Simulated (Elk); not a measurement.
Ca in Elk: convergence with nxlo

Crystal: Ca.

```xyz
1
Lattice="-2.2052 2.2052 2.1961 2.2052 -2.2052 2.1961 2.2052 2.2052 -2.1961" Properties=species:S:1:pos:R:3 pbc="T T T"
Ca    0.0000    0.0000    2.1961
```

This isn't the form of Ca at room conditions, which is fcc.

| Item | Value |
| --- | --- |
| Program | Elk 11.2.3 (patched build) |
| Task | convergence study |
| Functional | PBE |
| Potentials or basis | APW+lo |
| rgkmax | 8 |
| k mesh | 9 × 9 × 9 |
| Occupations | fermi-dirac, width 0.05 eV |
| Spin | no spin polarisation |

These are the settings of the first run; the series varies nxlo, with any setting tied to it.

Hardware: 4 threads of Arm Neoverse V2, on a shared host.

```
nxlo  energy less the tightest run, at zero smearing (meV/atom)  SCF cycles  CPU time (s)  peak memory (GiB)
   0                                                       0.04          15            15               0.09
   1                                                       0.01          15            15                0.1
   2                                                       0.00          15            16               0.09
   3                                                       0.00          15            17                0.1
```

Against the tightest run, the energy stays within 1 meV/atom from 0 on. The tightest run that finished is the yardstick and may itself not be fully converged.
